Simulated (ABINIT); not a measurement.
Crystal: TiNi.

```
Ni Ti
1.0
     2.98807    0.00000    0.00000
     0.00000    2.98807    0.00000
     0.00000    0.00000    2.98807
Ni Ti
1 1
Direct
  0.00000 0.00000 0.00000
  0.50000 0.50000 0.50000
```

The cell comes from a database or a generator and needn't be the stable form of this composition.

Base run:

```yaml
Program: ABINIT 10.8.3 (patched build)
Functional: LDA
Potentials_or_basis: PseudoDojo NC SR LDA v0.4.1 standard
Cutoff: 1252 eV
k_mesh: 16 × 16 × 16, shifted
Occupations: fermi-dirac, width 0.2 eV
Spin: collinear spin, ferromagnetic start
Starting_moments: "[1.0, 1.0] μB"
```

Its results: pressure -8.1 GPa; net moment 0.00 μB per cell.

Question: The run is repeated on the same cell with these changes: k mesh from 16 × 16 × 16, shifted to 7 × 7 × 7; occupations from fermi-dirac, width 0.2 eV to fermi-dirac, width 0.05 eV. What comes out?

Answer: Pressure -9.2 GPa; net moment 0.00 μB per cell.

Caveats: small starting moments can end in a higher magnetic state in this program.

Timing: of two timed runs behind this (inputs of 2 atoms), the shorter took 58 s of wall time and the longer 15 min, on 4 MPI ranks of Intel Xeon at 2.5 GHz (Skylake/Cascade Lake). For example: LDA single point, 58 s. The hosts were shared with other jobs, which can slow a run.
